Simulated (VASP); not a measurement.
# Phonon-limited transport: transport mesh far too coarse

Each of these inputs has this fault, where another one for the same material works. The last column compares the two results.

| Material | Functional | What happens |
|---|---|---|
| MgO, Fm-3m (no. 225) | PBE | electron mobility at 300 K 12.7 in place of 82.42 cm^2/(V s); hole mobility at 300 K 2.1 in place of 8.93 cm^2/(V s) |
| InP, F-43m (no. 216) | PBEsol | electron mobility at 300 K 3.81 in place of 1865 cm^2/(V s); hole mobility at 300 K 25.55 in place of 198.8 cm^2/(V s) |
| BN, F-43m (no. 216) | PBE | electron mobility at 300 K 4.86 in place of 1063 cm^2/(V s); hole mobility at 300 K 7.3 in place of 587.1 cm^2/(V s) |
| CdTe, F-43m (no. 216) | PBE | electron mobility at 300 K 0.32 in place of 2751 cm^2/(V s); hole mobility at 300 K 20.51 in place of 79.09 cm^2/(V s) |

The input for MgO that works:

INCAR.step1:
```
SYSTEM = MgO
ALGO = Normal ; EDIFF = 1E-8
EDIFFG = -0.001 ; EFERMI = MIDGAP
ENCUT = 520 ; GGA = PE
IBRION = 2 ; ISIF = 3
ISMEAR = 0 ; LASPH = .TRUE.
LCHARG = .FALSE. ; LREAL = .FALSE.
LWAVE = .FALSE. ; NELM = 100
NSW = 60 ; PREC = Accurate
SIGMA = 0.01
```

INCAR.step2, as INCAR.step1 but for:
```
- EDIFFG = -0.001
- IBRION = 2
- ISIF = 3
- NSW = 60
+ LEPSILON = .TRUE.
```

INCAR.step3:
```
SYSTEM = MgO
ALGO = Normal ; EDIFF = 1E-7
EFERMI = MIDGAP ; ELPH_POT_GENERATE = .TRUE.
ELPH_POT_LATTICE = 0.0000000000 2.1233369991 2.1233369991 2.1233369991 0.0000000000 2.1233369991 2.1233369991 2.1233369991 0.0000000000 ; ENCUT = 520
GGA = PE ; IBRION = 6
ISMEAR = 0 ; KPAR = 2
LASPH = .TRUE. ; LCHARG = .FALSE.
LREAL = .FALSE. ; LWAVE = .FALSE.
NELM = 100 ; NFREE = 2
NSW = 1 ; PHON_BORN_CHARGES = 1.97935 0.00000 0.00000 0.00000 1.97935 0.00000 0.00000 0.00000 1.97935 -1.97935 0.00000 0.00000 0.00000 -1.97935 0.00000 0.00000 0.00000 -1.97935
PHON_DIELECTRIC = 3.16336 0.00000 0.00000 0.00000 3.16336 0.00000 0.00000 0.00000 3.16336 ; POTIM = 0.015
PREC = Accurate ; SIGMA = 0.01
```

INCAR.step4:
```
SYSTEM = MgO
ALGO = Normal ; EDIFF = 1E-8
EFERMI = MIDGAP ; ELPH_FERMI_NEDOS = 2001
ELPH_ISMEAR = -24 ; ELPH_MODE = TRANSPORT
ELPH_NBANDS = 12 ; ELPH_SCATTERING_APPROX = SERTA
ELPH_SELFEN_CARRIER_DEN = -1e17 1e17 ; ELPH_SELFEN_TEMPS = 200 300 400
ENCUT = 520 ; GGA = PE
ISMEAR = 0 ; KPAR = 8
LASPH = .TRUE. ; LCHARG = .FALSE.
LREAL = .FALSE. ; LWAVE = .FALSE.
NELM = 100 ; PREC = Accurate
SIGMA = 0.01 ; TRANSPORT_NEDOS = 501
```

KPOINTS.step1:
```
k-points
0
Gamma
  12 12 12
```

KPOINTS.step2:
```
k-points
0
Gamma
  13 13 13
```

KPOINTS.step3:
```
Automatic mesh
0
Gamma
  2 2 2
  0 0 0
```

KPOINTS.step4:
```
k-points
0
Gamma
  8 8 8
```

KPOINTS_ELPH:
```
Automatic mesh
0
Gamma
  16 16 16
  0 0 0
```

POSCAR.step1:
```
MgO
1.0
    0.0000000000      2.0970013927      2.0970013927
    2.0970013927      0.0000000000      2.0970013927
    2.0970013927      2.0970013927      0.0000000000
Mg O
1 1
Direct
    0.0000000000      0.0000000000      0.0000000000
    0.5000000000      0.5000000000      0.5000000000
```

POSCAR.step2:
```
Mg O
 1.0000000000000000
    -0.0000000000000000    2.1233369991341222    2.1233369991341222
     2.1233369991341222    0.0000000000000000    2.1233369991341222
     2.1233369991341222    2.1233369991341222    0.0000000000000000
 Mg  O
   1   1
Direct
  0.0000000000000000  0.0000000000000000 -0.0000000000000000
  0.5000000000000000  0.5000000000000000  0.5000000000000000
```

POSCAR.step3:
```
Mg O
 1.0000000000000000
     0.0000000000000000    6.3700109974023666    6.3700109974023666
     6.3700109974023666    0.0000000000000000    6.3700109974023666
     6.3700109974023666    6.3700109974023666    0.0000000000000000
 Mg  O
  27  27
Direct
  0.0000000000000000  0.0000000000000000 -0.0000000000000000
  0.0000000000000000  0.0000000000000000  0.3333333333333333
  0.0000000000000000  0.0000000000000000  0.6666666666666666
  0.0000000000000000  0.3333333333333333 -0.0000000000000000
  0.0000000000000000  0.3333333333333333  0.3333333333333333
  0.0000000000000000  0.3333333333333333  0.6666666666666666
  0.0000000000000000  0.6666666666666666 -0.0000000000000000
  0.0000000000000000  0.6666666666666666  0.3333333333333333
  0.0000000000000000  0.6666666666666666  0.6666666666666666
  0.3333333333333333  0.0000000000000000 -0.0000000000000000
  0.3333333333333333  0.0000000000000000  0.3333333333333333
  0.3333333333333333  0.0000000000000000  0.6666666666666666
  0.3333333333333333  0.3333333333333333 -0.0000000000000000
  0.3333333333333333  0.3333333333333333  0.3333333333333333
  0.3333333333333333  0.3333333333333333  0.6666666666666666
  0.3333333333333333  0.6666666666666666 -0.0000000000000000
  0.3333333333333334  0.6666666666666666  0.3333333333333333
  0.3333333333333333  0.6666666666666666  0.6666666666666666
  0.6666666666666666  0.0000000000000000 -0.0000000000000000
  0.6666666666666666  0.0000000000000000  0.3333333333333333
  0.6666666666666666  0.0000000000000000  0.6666666666666666
  0.6666666666666666  0.3333333333333333 -0.0000000000000000
  0.6666666666666666  0.3333333333333335  0.3333333333333332
  0.6666666666666666  0.3333333333333333  0.6666666666666666
  0.6666666666666666  0.6666666666666666 -0.0000000000000000
  0.6666666666666666  0.6666666666666666  0.3333333333333333
  0.6666666666666666  0.6666666666666666  0.6666666666666666
  0.1666666666666667  0.1666666666666667  0.1666666666666667
  0.1666666666666667  0.1666666666666667  0.5000000000000000
  0.1666666666666667  0.1666666666666667  0.8333333333333333
  0.1666666666666667  0.4999999999999999  0.1666666666666666
  0.1666666666666667  0.5000000000000001  0.5000000000000000
  0.1666666666666665  0.4999999999999998  0.8333333333333336
  0.1666666666666666  0.8333333333333331  0.1666666666666667
  0.1666666666666665  0.8333333333333333  0.5000000000000001
  0.1666666666666667  0.8333333333333333  0.8333333333333333
  0.4999999999999998  0.1666666666666667  0.1666666666666667
  0.5000000000000002  0.1666666666666667  0.4999999999999999
  0.4999999999999998  0.1666666666666665  0.8333333333333336
  0.4999999999999999  0.4999999999999999  0.1666666666666666
  0.4999999999999999  0.4999999999999999  0.4999999999999999
  0.5000000000000001  0.5000000000000001  0.8333333333333333
  0.5000000000000002  0.8333333333333334  0.1666666666666666
  0.4999999999999998  0.8333333333333331  0.5000000000000002
  0.5000000000000001  0.8333333333333333  0.8333333333333333
  0.8333333333333331  0.1666666666666666  0.1666666666666667
  0.8333333333333333  0.1666666666666665  0.5000000000000001
  0.8333333333333333  0.1666666666666667  0.8333333333333333
  0.8333333333333334  0.5000000000000002  0.1666666666666666
  0.8333333333333331  0.4999999999999998  0.5000000000000002
  0.8333333333333333  0.5000000000000001  0.8333333333333333
  0.8333333333333333  0.8333333333333333  0.1666666666666667
  0.8333333333333333  0.8333333333333333  0.5000000000000001
  0.8333333333333333  0.8333333333333333  0.8333333333333333
```

Commands (each step's output is kept before the next begins):
```
cat potpaw_PBE.64/Mg/POTCAR potpaw_PBE.64/O/POTCAR > POTCAR
cp INCAR.step1 INCAR
cp KPOINTS.step1 KPOINTS
cp POSCAR.step1 POSCAR
mpirun -np 8 vasp_std > vasp.out
cp CONTCAR POSCAR
cp INCAR.step2 INCAR
cp KPOINTS.step2 KPOINTS
cp POSCAR.step2 POSCAR
mpirun -np 8 vasp_std > vasp.out
cp INCAR.step3 INCAR
cp KPOINTS.step3 KPOINTS
cp POSCAR.step3 POSCAR
mpirun -np 8 vasp_std > vasp.out
cp CONTCAR_ELPH POSCAR
cp INCAR.step4 INCAR
cp KPOINTS.step4 KPOINTS
mpirun -np 8 vasp_std > vasp.out
```

Dense mesh (KPOINTS_ELPH): 16 × 16 × 16 becomes 4 × 4 × 4.

Changes against the working input:
```
(KPOINTS_ELPH)
-  16 16 16
+  4 4 4
```

The working inputs serve as the yardstick here. Their own meshes and cutoffs needn't be converged.

Timing: 12 timed runs behind this (inputs of 2 atoms) took 71 s to 10 h of wall time each (median 16 min), on 8 MPI ranks of various Intel Xeon processors. For example: PBE relaxation (3 runs), 65 min to 10 h each; PBEsol relaxation, 8.2 h. The times give a sense of scale, and aren't a controlled comparison. The hosts were shared with other jobs, which can slow a run.
